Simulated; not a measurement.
# Rb$_{2}$HfF$_{6}$, a database entry at a rescaled volume

```xyz
9
Lattice="6.1066 0.0000 0.0000 -3.0533 5.2885 0.0000 0.0000 0.0000 4.7935" Properties=species:S:1:pos:R:3 pbc="T T T"
Hf    0.0000    0.0000    0.0000
F    -1.5236    4.4053    0.9875
F     0.0000    1.7663    0.9875
F     1.5236    4.4053    0.9875
F     4.5769    0.8832    3.8060
F     1.5297    0.8832    3.8060
F     3.0533    3.5221    3.8060
Rb   -0.0003    3.5258    3.3123
Rb    3.0536    1.7626    1.4812
```

Level: PBE, no spin polarisation; 420 eV; 5×5×6 Γ-centred mesh; fermi-dirac occupations (width 0.0163 eV); the program, fixed geometry.

Question: Which element gives electrons and which takes them?

Answer: Bader charges in e: Rb +0.91, Hf +2.79, F -0.77. In the mean Hf gives up most and F takes most.

Question: Metal or insulator? Give the gap.

Answer: The gap is 6.54 eV, direct at the points sampled.

Question: Where is the largest force?

Answer: The largest is on F4 (and as large on other atoms): 0.63 eV/Å, components (0.34, 0.19, 0.49). It makes 81° with the line to a nearest neighbour, Hf1 at 2.02 Å.

Question: Which orbitals make up the band edges?

Answer: Within 0.7 eV of the edges, the states project mainly on F p (98 %) below the gap and on Hf d (67 %) and F p (15 %) above it.

Question: What do density and ELF say about some of the short contacts?

Answer: Hf–F at 2.02 Å: least valence density 0.77 e/Å³ and ELF 0.22 there. Rb–F at 2.92 Å: least valence density 0.08 e/Å³ and ELF 0.03 there, a closed-shell (ionic or weak) contact. These are pseudo-fields; inside the PAW spheres they differ from the all-electron ones.

Origin: a database entry at a rescaled volume.

The run behind this (9 atoms in its input) took 77 s of wall time on one thread (processor not recorded). The program was a development build.
